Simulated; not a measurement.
Superlattices of relaxed bulk AlCo (Pm-3m, 11.24 Å³/atom, gap on the mesh 0.00 eV) and AlRh in the same structure; m/n counts planes of the exchanged element, first for AlCo. Cell and atoms are relaxed, and the formation energy counts from both relaxed end members.

Level of theory: DFT PBEsol, scalar-relativistic, plane waves, PAW.

Plane waves to 420 eV, a k mesh through Γ of 12×10×10 on the computed 6-atom cell and Gaussian smearing (0.10 eV); no spin polarisation.

Start (2/1 along [110]):

```yaml
crystal:
  lattice:
    - [2.87230, 0.00000, 0.00000]
    - [0.00000, -4.06204, 0.00000]
    - [0.00000, 2.03102, -6.09307]
  atoms:
    - { symbol: Al, position: [0.00000, 0.00000, 0.00000] }
    - { symbol: Al, position: [0.00000, 0.33333, 0.66667] }
    - { symbol: Co, position: [0.50000, 0.50000, 0.00000] }
    - { symbol: Co, position: [0.50000, 0.83333, 0.66667] }
    - { symbol: Al, position: [0.00000, 0.66667, 0.33333] }
    - { symbol: Rh, position: [0.50000, 0.16667, 0.33333] }
```

Task: What does the relaxation give?

Result: The free energy falls by 13 meV/atom.

- formation energy (meV/atom): 22.1
- volume (Å³/atom): 11.94
- gap on the mesh (eV): 0

Relaxed structure:
```
CELL_PARAMETERS angstrom
2.88942 0.00000 0.00000
0.00000 -4.07123 0.00000
0.00000 2.03561 -6.08847
ATOMIC_POSITIONS crystal
Al 0.00000 0.99426 0.98852
Al 0.00000 0.33907 0.67814
Co 0.50000 0.49986 0.99972
Co 0.50000 0.83347 0.66694
Al 0.00000 0.66667 0.33333
Rh 0.50000 0.16667 0.33333
```

Small energy differences in metals hang on the k mesh (about 10 mJ/m² or 1 to 2 meV/atom on the mesh of the relaxation).

Time: 37 s on 2 threads of Intel(R) Xeon(R) 6975P-C (Granite Rapids) (shared host), peak memory 0.73 GiB.